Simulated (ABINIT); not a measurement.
Here is an ABINIT 10.8.3 (patched build) calculation.

run.abi

```
# Pseudopotentials
pp_dirpath "./"
pseudos "Cu.upf, F.upf"

# Structure
acell 3*1.0 Angstrom
rprim
     3.7470110000     0.0000000000     0.0000000000
     0.0000000000     3.7470110000     0.0000000000
     0.0000000000     0.0000000000     3.6073050000
ntypat 2
znucl 29 9
natom 3
typat 1 2 2
xred
     0.0000000000     0.0000000000     0.0000000000
     0.0000000000     0.5000000000     0.0000000000
     0.5000000000     0.0000000000     0.0000000000

# Plane-wave basis
ecut 50.0

# k points
kptopt 1
ngkpt 5 5 5
nshiftk 1
shiftk 0.0 0.0 0.0

# Exchange and correlation
ixc 7

# Bands and occupations
nband 21
occopt 3
tsmear 0.05 eV

# SCF cycle
nstep 100
tolvrs 1.0e-10

# Output
iomode 3
prtwf 0
prtden 0
prteig 0
prtebands 0
enunit 1
```

Potentials or basis: PseudoDojo NC SR LDA v0.4 stringent.

The run is started by

```sh
$ abinit run.abi > log 2>&1
```

**Question.** What does it give for the band gap on the k mesh?

**Answer.** None (metal or under the smearing width).

**Question.** Estimate the pressure.

**Answer.** -7.0 GPa.

Stress tensor (GPa, compression positive):
```
-9.96  0.00  0.00
 0.00 -9.96  0.00
 0.00  0.00 -1.05
```

Caveat: an odd number of electrons without spin polarisation forces a metal; a magnetic or distorted state may lie lower; the run has no spin polarisation; semilocal functionals often make such compounds metallic where correlation or magnetic order opens a gap, which also shifts bond lengths. With open d or f shells a metallic result of LDA can be an artefact of self-interaction; +U or a hybrid may open a gap.

A run of the LDA single point behind this (3 atoms in its input) took 1.8 min of wall time on one thread of Arm Neoverse V1. The host was shared, so the time is rough.
